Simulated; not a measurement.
**LiYB₄H₁₆ — ¹¹B NMR of the central transition**

Cell: a Materials Project structure (computed, not necessarily an observed phase).

Space group P-42m (No. 111); a = 6.2792, c = 6.3332 Å.

| site | Wyckoff | site symmetry | x | y | z |
| --- | --- | --- | --- | --- | --- |
| Li | 1c | -42m | 0.0000 | 0.0000 | 0.5000 |
| Y | 1b | -42m | 0.5000 | 0.5000 | 0.5000 |
| B | 4n | ..m | 0.7446 | 0.7446 | 0.3094 |
| H7 | 4n | ..m | 0.7610 | 0.7610 | 0.5037 |
| H11 | 4n | ..m | 0.8633 | 0.8633 | 0.2156 |
| H15 | 8o | 1 | 0.7823 | 0.5555 | 0.2667 |

One atom of each set is listed.

Computed with an electronic-structure code: DFT, r2SCAN, plane waves and PAW, scalar-relativistic, 500 eV cutoff, Γ-centred 5×5×5 k-points, Fermi–Dirac smearing 0.02 eV.

¹¹B has I = 3/2 and Q = 40.59 mb (Pyykkö 2018); at 7.05 T its Larmor frequency is ν₀ = 96.3 MHz. Only the quadrupole interaction is simulated: positions count from each site's isotropic chemical shift, and J coupling is left out, as are shift anisotropy and dipolar coupling, which fast spinning averages.

Problem. Simulate the second-order pattern (fast magic-angle spinning, Gaussian broadening 0.008 kHz) of site B (4 H at 1.21–1.24 Å).

Solution. The calculation gives C_Q = -0.694 MHz and η = 0.56, so ν_Q = 0.347 MHz and the centre of gravity lies at -1.43 ppm (-0.138 kHz).

```csv
offset (kHz),height
-0.3437,0
-0.3284,4
-0.3131,8
-0.2977,9
-0.2824,9
-0.2670,18
-0.2517,27
-0.2363,29
-0.2210,32
-0.2057,37
-0.1903,50
-0.1750,100
-0.1596,73
-0.1443,68
-0.1290,70
-0.1136,89
-0.0983,75
-0.0829,58
-0.0676,50
-0.0522,45
-0.0369,41
-0.0216,38
-0.0062,13
0.0091,0
```

The run took 47 s of wall time (47 s of CPU time) and 0.9 GiB at its peak, on 1 thread of Arm Neoverse V2 (aarch64; 24 cores open to the job, memory cap 2.5 GiB, no GPU), a shared host with a load of 0.5 a core.
